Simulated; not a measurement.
# Ti3SiC2: single points about a listed cell

How do energy, forces, pressure and gap of Ti3SiC2 change under distortions that keep the symmetry, other functionals? Each case is one self-consistent run.

Computed with an electronic-structure code (DFT PBEsol, scalar-relativistic, plane waves, PAW, unless a step's input says otherwise).

**1. The starting structure**

Symmetry: P6_3/mmc, No. 194, hexagonal system. Conventional cell: a = 3.058 Å, b = 3.058 Å, c = 17.623 Å, α = 90.00°, β = 90.00°, γ = 120.00°. Ti (site symmetry -3m) is surrounded by 6 C at 2.18 Å. Ti (site symmetry 3m) is surrounded by 3 C at 2.09 Å and 3 Si at 2.68 Å. Around Si (site symmetry -6m2) lie 6 Ti at 2.68 Å. C (site symmetry 3m) has 6 Ti at 2.09 to 2.18 Å as nearest neighbours.

Coordinates:

```
Ti Si C
1.0
     3.05750    0.00000    0.00000
    -1.52875    2.64787    0.00000
     0.00000    0.00000   17.62350
Ti Si C
6 2 4
Direct
  0.00000 0.00000 0.00000
  0.00000 0.00000 0.50000
  0.66667 0.33333 0.13550
  0.33333 0.66667 0.63550
  0.66667 0.33333 0.36450
  0.33333 0.66667 0.86450
  0.00000 0.00000 0.25000
  0.00000 0.00000 0.75000
  0.33333 0.66667 0.07220
  0.66667 0.33333 0.57220
  0.33333 0.66667 0.42780
  0.66667 0.33333 0.92780
```

The structure comes from the Crystallography Open Database.

**2. Strain and moves within the space group**

What differs from the listed cell: strain xx, yy, zz, yz, xz, xy = +5.8, +5.8, -3.2, +0.0, +0.0, +0.0 %; atoms moved by 0.06 Å root mean square, at most 0.10 Å.

Contents of input.yaml:

```yaml
crystal:
  lattice:
    - [3.23416235, 0.0, 0.0]
    - [-1.617081175, 2.8008667551, 0.0]
    - [0.0, 0.0, 17.05567083]
  atoms:
    - { symbol: Ti, position: [0.0, 0.0, 0.0] }
    - { symbol: Ti, position: [0.0, 0.0, 0.5] }
    - { symbol: Ti, position: [0.6666666667, 0.3333333333, 0.141209374] }
    - { symbol: Ti, position: [0.3333333333, 0.6666666667, 0.641209374] }
    - { symbol: Ti, position: [0.6666666667, 0.3333333333, 0.358790626] }
    - { symbol: Ti, position: [0.3333333333, 0.6666666667, 0.858790626] }
    - { symbol: Si, position: [0.0, 0.0, 0.25] }
    - { symbol: Si, position: [0.0, 0.0, 0.75] }
    - { symbol: C, position: [0.3333333333, 0.6666666667, 0.0736750694] }
    - { symbol: C, position: [0.6666666667, 0.3333333333, 0.5736750694] }
    - { symbol: C, position: [0.3333333333, 0.6666666667, 0.4263249306] }
    - { symbol: C, position: [0.6666666667, 0.3333333333, 0.9263249306] }
basis:
  ecutwfc: 420
kpoints:
  mp_grid: { grid: [12, 12, 2] }
hamiltonian:
  xc: pbesol
scf:
  occupations: { method: gaussian, width: 0.1 }
output:
  forces: true
  stress: true
  eigenvalues: true
```

Started as:

```console
$ dft run input.yaml --threads 4 --pin off --max-ram 11264MiB --backend cpu --events-out ev --progress --plain --runs-dir out
```

Log, cut to the lines that bear on the results:

```text
Warning: RAYON_NUM_THREADS=4 ignored (pool sized by the plan → 4); use --threads N
[...]
Pseudopotentials: kind: paw
Pseudopotential: Ti, paw, valence charge 12, recommended cutoff 420 eV (normal), Ti.paw
Pseudopotential: Si, paw, valence charge 4, recommended cutoff 420 eV (normal), Si.paw
Pseudopotential: C, paw, valence charge 4, recommended cutoff 420 eV (normal), C.paw
Functional definition: PBEsol
[...]
Crystal: 12 atoms, lattice volume = 154.498 Å³
Basis set: ecut = 420 eV, 3069 PW (Γ), exchange–correlation on 48×48×240 points (8 copies of the dense FFT grid, shifted against one another)
Bands: 60, of which v1, the nominal top of the filled ones, is band 48 counted from 1 (47 counted from 0)
Symmetry: 24 space group operations
Space group: P63/mmc (ITA 194), of the structure as read, at distance tolerance 5.4e-5 Å
k-points: 38 of 288
[...]
SCF iter   1: F=—  HF=-17082.595024 eV  |F-HF|=—  |Δ(HF+E_count)|=         —  Δρ=7.23e-3  dr2=1.20e-1  ethr=1.77e-3  ⟨swp⟩=4.7  Hψ=8708  notcnv=0
[...]
SCF iter   8: F=-17082.564676 eV  HF=-17082.564676 eV  |F-HF|=4.18e-9  |Δ(HF+E_count)|=   3.99e-8  Δρ=1.80e-6  dr2=7.41e-9  ethr=1.04e-10  ⟨swp⟩=9.8  Hψ=8822  notcnv=0
[...]
SCF converged after 8 iterations
Free energy (F): -17082.564676 eV
[...]
E sigma→0 (E₀):  -17082.552875 eV
Entropy (-TS):   -0.023601 eV (-1.967 meV/atom)
Fermi energy:    12.417517 eV
[...]
--- Forces (eV/Å), atoms counted from 1 ---
  atom   1  Ti     0.00000000     0.00000000     0.00000000
  atom   2  Ti     0.00000000     0.00000000     0.00000000
  atom   3  Ti     0.00000000    -0.00000000    -1.51204118
  atom   4  Ti     0.00000000     0.00000000    -1.51204118
  atom   5  Ti    -0.00000000    -0.00000000     1.51204118
  atom   6  Ti     0.00000000     0.00000000     1.51204118
  atom   7  Si     0.00000000     0.00000000     0.00000000
  atom   8  Si     0.00000000    -0.00000000     0.00000000
[...]
--- Stress (GPa, compression-positive) ---
      -22.165669      -0.000000       0.000000
        0.000000     -22.165669       0.000000
        0.000000       0.000000      -6.981435
  P = ⅓ Tr σ = -17.1043 GPa (-171.043 kbar)
--- Band table (eV; the first three rows and the last of 38) ---
[...]
```

It took 5.5 s on 4 threads of Intel Xeon Platinum 8259CL at 2.50GHz (Skylake/Cascade Lake), shared host; peak memory 0.76 GiB.

**3. Strain and moves within the space group**

Against the listed cell: strain xx, yy, zz, yz, xz, xy = +1.9, +1.9, +3.4, +0.0, +0.0, +0.0 %; atoms moved by 0.06 Å root mean square, at most 0.10 Å.

Contents of input.yaml:

```yaml
crystal:
  lattice:
    - [3.114277775, 0.0, 0.0]
    - [-1.5571388875, 2.6970436676, 0.0]
    - [0.0, 0.0, 18.215120895]
  atoms:
    - { symbol: Ti, position: [0.0, 0.0, 0.0] }
    - { symbol: Ti, position: [0.0, 0.0, 0.5] }
    - { symbol: Ti, position: [0.6666666667, 0.3333333333, 0.135969233] }
    - { symbol: Ti, position: [0.3333333333, 0.6666666667, 0.635969233] }
    - { symbol: Ti, position: [0.6666666667, 0.3333333333, 0.364030767] }
    - { symbol: Ti, position: [0.3333333333, 0.6666666667, 0.864030767] }
    - { symbol: Si, position: [0.0, 0.0, 0.25] }
    - { symbol: Si, position: [0.0, 0.0, 0.75] }
    - { symbol: C, position: [0.3333333333, 0.6666666667, 0.0663218539] }
    - { symbol: C, position: [0.6666666667, 0.3333333333, 0.5663218539] }
    - { symbol: C, position: [0.3333333333, 0.6666666667, 0.4336781461] }
    - { symbol: C, position: [0.6666666667, 0.3333333333, 0.9336781461] }
basis:
  ecutwfc: 420
kpoints:
  mp_grid: { grid: [12, 12, 2] }
hamiltonian:
  xc: pbesol
scf:
  occupations: { method: gaussian, width: 0.1 }
output:
  forces: true
  stress: true
  eigenvalues: true
```

Started as:

```console
$ dft run input.yaml --threads 4 --pin off --max-ram 11264MiB --backend cpu --events-out ev --progress --plain --runs-dir out
```

Log, cut to the lines that bear on the results:

```text
Warning: RAYON_NUM_THREADS=4 ignored (pool sized by the plan → 4); use --threads N
[...]
Pseudopotentials: kind: paw
Pseudopotential: Ti, paw, valence charge 12, recommended cutoff 420 eV (normal), Ti.paw
Pseudopotential: Si, paw, valence charge 4, recommended cutoff 420 eV (normal), Si.paw
Pseudopotential: C, paw, valence charge 4, recommended cutoff 420 eV (normal), C.paw
Functional definition: PBEsol
[...]
Crystal: 12 atoms, lattice volume = 152.995 Å³
Basis set: ecut = 420 eV, 2977 PW (Γ), exchange–correlation on 48×48×250 points (8 copies of the dense FFT grid, shifted against one another)
Bands: 60, of which v1, the nominal top of the filled ones, is band 48 counted from 1 (47 counted from 0)
Symmetry: 24 space group operations
Space group: P63/mmc (ITA 194), of the structure as read, at distance tolerance 5.3e-5 Å
k-points: 38 of 288
[...]
SCF converged after 8 iterations
Free energy (F): -17083.057719 eV
[...]
E sigma→0 (E₀):  -17083.041877 eV
Entropy (-TS):   -0.031684 eV (-2.640 meV/atom)
Fermi energy:    12.574083 eV
[...]
--- Forces (eV/Å), atoms counted from 1 ---
  atom   1  Ti    -0.00000000     0.00000000     0.00000000
  atom   2  Ti    -0.00000000     0.00000000     0.00000000
  atom   3  Ti    -0.00000000    -0.00000000    -1.53563661
  atom   4  Ti     0.00000000     0.00000000    -1.53563661
  atom   5  Ti    -0.00000000    -0.00000000     1.53563661
  atom   6  Ti     0.00000000     0.00000000     1.53563661
  atom   7  Si    -0.00000000     0.00000000     0.00000000
  atom   8  Si     0.00000000    -0.00000000     0.00000000
[...]
--- Stress (GPa, compression-positive) ---
      -13.973358       0.000000       0.000000
       -0.000000     -13.973358       0.000000
        0.000000       0.000000     -18.124702
  P = ⅓ Tr σ = -15.3571 GPa (-153.571 kbar)
--- Band table (eV; the first three rows and the last of 38) ---
[...]
```

Wall time 5.1 s (4 threads of Intel Xeon Platinum 8259CL at 2.50GHz (Skylake/Cascade Lake), shared host); peak memory 0.77 GiB.

**4. Another functional, on a distorted cell: r2SCAN**

Against the listed cell: strain xx, yy, zz, yz, xz, xy = +3.1, +3.1, +3.1, +0.0, +0.0, +0.0 %.

Contents of input.yaml:

```yaml
crystal:
  lattice:
    - [3.150845475, 0.0, 0.0]
    - [-1.5754227375, 2.7287122248, 0.0]
    - [0.0, 0.0, 18.161545455]
  atoms:
    - { symbol: Ti, position: [0.0, 0.0, 0.0] }
    - { symbol: Ti, position: [0.0, 0.0, 0.5] }
    - { symbol: Ti, position: [0.6666666667, 0.3333333333, 0.1355] }
    - { symbol: Ti, position: [0.3333333333, 0.6666666667, 0.6355] }
    - { symbol: Ti, position: [0.6666666667, 0.3333333333, 0.3645] }
    - { symbol: Ti, position: [0.3333333333, 0.6666666667, 0.8645] }
    - { symbol: Si, position: [0.0, 0.0, 0.25] }
    - { symbol: Si, position: [0.0, 0.0, 0.75] }
    - { symbol: C, position: [0.3333333333, 0.6666666667, 0.0722] }
    - { symbol: C, position: [0.6666666667, 0.3333333333, 0.5722] }
    - { symbol: C, position: [0.3333333333, 0.6666666667, 0.4278] }
    - { symbol: C, position: [0.6666666667, 0.3333333333, 0.9278] }
basis:
  ecutwfc: 500
kpoints:
  mp_grid: { grid: [12, 12, 2] }
hamiltonian:
  xc: r2scan
scf:
  occupations: { method: gaussian, width: 0.1 }
output:
  forces: true
  stress: true
  eigenvalues: true
  write_density: true
  write_potential: true
  elf: true
  volumetric_format: npy
```

Started as:

```console
$ dft run input.yaml --threads 4 --pin off --max-ram 11264MiB --backend cpu --events-out ev --progress --plain --runs-dir out
```

Log, cut to the lines that bear on the results:

```text
Warning: RAYON_NUM_THREADS=4 ignored (pool sized by the plan → 4); use --threads N
[...]
Pseudopotentials: kind: paw
Pseudopotential: Ti, paw, valence charge 12, recommended cutoff 500 eV (meta_gga), Ti.paw
Pseudopotential: Si, paw, valence charge 4, recommended cutoff 500 eV (meta_gga), Si.paw
Pseudopotential: C, paw, valence charge 4, recommended cutoff 500 eV (meta_gga), C.paw
Functional definition: r2SCAN
[...]
Crystal: 12 atoms, lattice volume = 156.148 Å³
Basis set: ecut = 500 eV, 3931 PW (Γ), exchange–correlation on 96×96×540 points (64 copies of the dense FFT grid, shifted against one another)
Bands: 60, of which v1, the nominal top of the filled ones, is band 48 counted from 1 (47 counted from 0)
Symmetry: 24 space group operations
Space group: P63/mmc (ITA 194), of the structure as read, at distance tolerance 5.4e-5 Å
k-points: 38 of 288
[...]
SCF converged after 8 iterations
Free energy (F): -17321.660835 eV
[...]
E sigma→0 (E₀):  -17321.646890 eV
Entropy (-TS):   -0.027891 eV (-2.324 meV/atom)
Fermi energy:    12.563992 eV
[...]
--- Forces (eV/Å), atoms counted from 1 ---
  atom   1  Ti     0.00000000     0.00000000     0.00000000
  atom   2  Ti    -0.00000000     0.00000000     0.00000000
  atom   3  Ti     0.00000000     0.00000000    -0.74323131
  atom   4  Ti    -0.00000000    -0.00000000    -0.74323131
  atom   5  Ti     0.00000000     0.00000000     0.74323131
  atom   6  Ti    -0.00000000    -0.00000000     0.74323131
  atom   7  Si    -0.00000000    -0.00000000     0.00000000
  atom   8  Si     0.00000000     0.00000000     0.00000000
[...]
--- Stress (GPa, compression-positive) ---
      -14.059912       0.000000       0.000000
       -0.000000     -14.059912       0.000000
        0.000000       0.000000     -15.495846
  P = ⅓ Tr σ = -14.5386 GPa (-145.386 kbar)
--- Band table (eV; the first three rows and the last of 38) ---
[...]
```

Run time: 12 s. Hardware: 4 threads of Intel Xeon Platinum 8259CL at 2.50GHz (Skylake/Cascade Lake), shared host; peak memory 1.2 GiB.

Density in the ac plane at y = 0.000 (fractional), which holds Ti and Si.

Ten even steps from ' ' (0.04 e/Å³) to '@' (10.07 e/Å³):
```
            
            
            
            
            
            
            
            
            
@@==      ==
            
            
            
            
            
            
            
            
            
@@==      ==
```
Columns run along a and rows up along c, over one cell in 6 and 20 even steps from the bottom left corner. Atoms in the plane (fractional): Ti at (0.00, 0.00), Ti at (0.00, 0.50), Si at (0.00, 0.25), Si at (0.00, 0.75).

ELF in the same plane.

Ten even steps from '0' (0.00) to '9' (0.89):
```
215851
233433
520102
996269
747474
996269
520102
233433
215851
061216
215851
233433
520102
996269
747474
996269
520102
233433
215851
061216
```
Columns run along a and rows up along c, over one cell in 6 and 20 even steps from the bottom left corner. Atoms in the plane (fractional): Ti at (0.00, 0.00), Ti at (0.00, 0.50), Si at (0.00, 0.25), Si at (0.00, 0.75).

Both are smooth PAW fields of the valence electrons: close to the nuclei they are not physical.

The highest ELF values outside the cores: 0.90 beside Si, off the lines to its neighbours, 0.9 Å from Si; 0.81 in the shell around C, 0.8 Å from C.

**5. The same system, input altered**

Edit input.yaml of step 4 so:

```diff
@@ -6,3 +6,3 @@
   atoms:
-    - { symbol: Ti, position: [0.0, 0.0, 0.0] }
+    - { symbol: ti, position: [0.0, 0.0, 0.0] }
     - { symbol: Ti, position: [0.0, 0.0, 0.5] }
@@ -26,9 +26,6 @@
   occupations: { method: gaussian, width: 0.1 }
+  max_iter: 80
 output:
   forces: true
+  eigenvalues: true
   stress: true
-  eigenvalues: true
-  write_density: true
-  write_potential: true
-  elf: true
-  volumetric_format: npy
```

Started as:

```console
$ dft run input.yaml --threads 4 --pin off --max-ram 11264MiB --backend cpu --events-out ev --progress --plain --runs-dir out
```

Log:

```text
Error: YAML parse error: error: line 7 column 17: `ti` is not an element symbol (H … Og, case-exact)
 --> <input>:7:17
  |
5 |     - [0.0, 0.0, 18.161545455]
6 |   atoms:
7 |     - { symbol: ti, position: [0.0, 0.0, 0.0] }
  |                 ^ `ti` is not an element symbol (H … Og, case-exact)
8 |     - { symbol: Ti, position: [0.0, 0.0, 0.5] }
9 |     - { symbol: Ti, position: [0.6666666667, 0.3333333333, 0.1355] }
  |
```

It took 0.03 s on 4 threads of Intel Xeon Platinum 8259CL at 2.50GHz (Skylake/Cascade Lake), shared host; peak memory 0.027 GiB.

**6. Diagnosis**

The program refused the input before any cycle. The line that matters: «line 7 column 17: `ti` is not an element symbol (H … Og, case-exact)»

An atom's symbol is no element symbol as the program reads them.

Remedy: write the element's symbol correctly.

**7. Strain and moves within the space group**

Against the listed cell: strain xx, yy, zz, yz, xz, xy = +5.1, +5.1, +2.1, +0.0, +0.0, +0.0 %; atoms moved by 0.25 Å root mean square, at most 0.42 Å.

Contents of input.yaml:

```yaml
crystal:
  lattice:
    - [3.214013425, 0.0, 0.0]
    - [-1.6070067125, 2.7834172742, 0.0]
    - [0.0, 0.0, 17.996941965]
  atoms:
    - { symbol: Ti, position: [0.0, 0.0, 0.0] }
    - { symbol: Ti, position: [0.0, 0.0, 0.5] }
    - { symbol: Ti, position: [0.6666666667, 0.3333333333, 0.1297905867] }
    - { symbol: Ti, position: [0.3333333333, 0.6666666667, 0.6297905867] }
    - { symbol: Ti, position: [0.6666666667, 0.3333333333, 0.3702094133] }
    - { symbol: Ti, position: [0.3333333333, 0.6666666667, 0.8702094133] }
    - { symbol: Si, position: [0.0, 0.0, 0.25] }
    - { symbol: Si, position: [0.0, 0.0, 0.75] }
    - { symbol: C, position: [0.3333333333, 0.6666666667, 0.09609763] }
    - { symbol: C, position: [0.6666666667, 0.3333333333, 0.59609763] }
    - { symbol: C, position: [0.3333333333, 0.6666666667, 0.40390237] }
    - { symbol: C, position: [0.6666666667, 0.3333333333, 0.90390237] }
basis:
  ecutwfc: 420
kpoints:
  mp_grid: { grid: [12, 12, 2] }
hamiltonian:
  xc: pbesol
scf:
  occupations: { method: gaussian, width: 0.1 }
output:
  forces: true
  stress: true
  eigenvalues: true
  write_density: true
  write_potential: true
  elf: true
  volumetric_format: npy
```

Started as:

```console
$ dft run input.yaml --threads 4 --pin off --max-ram 11264MiB --backend cpu --events-out ev --progress --plain --runs-dir out
```

Log, cut to the lines that bear on the results:

```text
Warning: RAYON_NUM_THREADS=4 ignored (pool sized by the plan → 4); use --threads N
[...]
Pseudopotentials: kind: paw
Pseudopotential: Ti, paw, valence charge 12, recommended cutoff 420 eV (normal), Ti.paw
Pseudopotential: Si, paw, valence charge 4, recommended cutoff 420 eV (normal), Si.paw
Pseudopotential: C, paw, valence charge 4, recommended cutoff 420 eV (normal), C.paw
Functional definition: PBEsol
[...]
Crystal: 12 atoms, lattice volume = 161.000 Å³
Basis set: ecut = 420 eV, 3193 PW (Γ), exchange–correlation on 48×48×250 points (8 copies of the dense FFT grid, shifted against one another)
Bands: 60, of which v1, the nominal top of the filled ones, is band 48 counted from 1 (47 counted from 0)
Symmetry: 24 space group operations
Space group: P63/mmc (ITA 194), of the structure as read, at distance tolerance 5.4e-5 Å
k-points: 38 of 288
[...]
SCF converged after 7 iterations
Free energy (F): -17077.482469 eV
[...]
E sigma→0 (E₀):  -17077.464020 eV
Entropy (-TS):   -0.036899 eV (-3.075 meV/atom)
Fermi energy:    11.872443 eV
[...]
--- Forces (eV/Å), atoms counted from 1 ---
  atom   1  Ti     0.00000000    -0.00000000     0.00000000
  atom   2  Ti     0.00000000    -0.00000000     0.00000000
  atom   3  Ti     0.00000000     0.00000000     3.21325609
  atom   4  Ti     0.00000000    -0.00000000     3.21325609
  atom   5  Ti     0.00000000     0.00000000    -3.21325609
  atom   6  Ti    -0.00000000    -0.00000000    -3.21325609
  atom   7  Si     0.00000000     0.00000000     0.00000000
  atom   8  Si    -0.00000000    -0.00000000    -0.00000000
[...]
--- Stress (GPa, compression-positive) ---
       -3.752517       0.000000       0.000000
        0.000000      -3.752517      -0.000000
        0.000000      -0.000000      -9.426196
  P = ⅓ Tr σ = -5.6437 GPa (-56.437 kbar)
--- Band table (eV; the first three rows and the last of 38) ---
[...]
```

Wall time 6.7 s (4 threads of Intel Xeon Platinum 8259CL at 2.50GHz (Skylake/Cascade Lake), shared host); peak memory 0.79 GiB.

Density in the ac plane at y = 0.000 (fractional), which holds Ti and Si.

Ten even steps from ' ' (0.05 e/Å³) to '@' (10.11 e/Å³):
```
            
            
            
            
            
            
            
            
            
@@==      ==
            
            
            
            
            
            
            
            
            
@@==      ==
```
Columns run along a and rows up along c, over one cell in 6 and 20 even steps from the bottom left corner. Atoms in the plane (fractional): Ti at (0.00, 0.00), Ti at (0.00, 0.50), Si at (0.00, 0.25), Si at (0.00, 0.75).

ELF in the same plane.

Values, 12 rows by 6 columns:
```
0.15 0.29 0.54 0.59 0.54 0.29
0.61 0.39 0.11 0.06 0.11 0.39
0.64 0.45 0.63 0.38 0.63 0.45
0.61 0.39 0.11 0.06 0.11 0.39
0.15 0.29 0.54 0.59 0.54 0.29
0.00 0.63 0.13 0.23 0.13 0.63
0.15 0.29 0.54 0.59 0.54 0.29
0.61 0.39 0.11 0.06 0.11 0.39
0.64 0.45 0.63 0.38 0.63 0.45
0.61 0.39 0.11 0.06 0.11 0.39
0.15 0.29 0.54 0.59 0.54 0.29
0.00 0.63 0.13 0.23 0.13 0.63
```
Columns run along a and rows up along c, over one cell in 6 and 12 even steps from the bottom left corner. Atoms in the plane (fractional): Ti at (0.00, 0.00), Ti at (0.00, 0.50), Si at (0.00, 0.25), Si at (0.00, 0.75).

Both are smooth PAW fields of the valence electrons: close to the nuclei they are not physical.

Outside the cores ELF peaks at 0.90 beside Si, off the lines to its neighbours, 0.9 Å from Si; 0.83 beside C, off the lines to its neighbours, 0.7 Å from C.

**8. All points side by side**

| step | case | energy (meV/atom) | pressure (GPa) | largest force (eV/Å) | gap on the mesh (eV) |
| --- | --- | --- | --- | --- | --- |
|  | listed cell, run earlier | 0 | -2.9 | 0.30 | 0.00 |
| 2 | strain and moves within the space group | +135.3 | -17.1 | 1.51 | 0.00 |
| 3 | strain and moves within the space group | +94.6 | -15.4 | 1.96 | 0.00 |
| 4 | another functional, on a distorted cell: r2SCAN | n/a | -14.5 | 0.74 | 0.00 |
| 7 | strain and moves within the space group | +559.4 | -5.6 | 5.05 | 0.00 |

Energies are counted from the listed cell, with the smearing taken to zero. Other atoms or functionals have another zero of energy (n/a). A gap of 0.00 means a metal on the mesh.

**Reading.** At the listed geometry the pressure is -2.9 GPa and the largest force 0.30 eV/Å: not this functional's equilibrium. No comparable point lies below the listed cell. The costliest is step 7, at 559 meV/atom. Among the distorted cells of the listed formula and level the largest force, 5.05 eV/Å, acts on C9 in step 7. The distorted cells of the listed formula and level are metallic on the mesh.
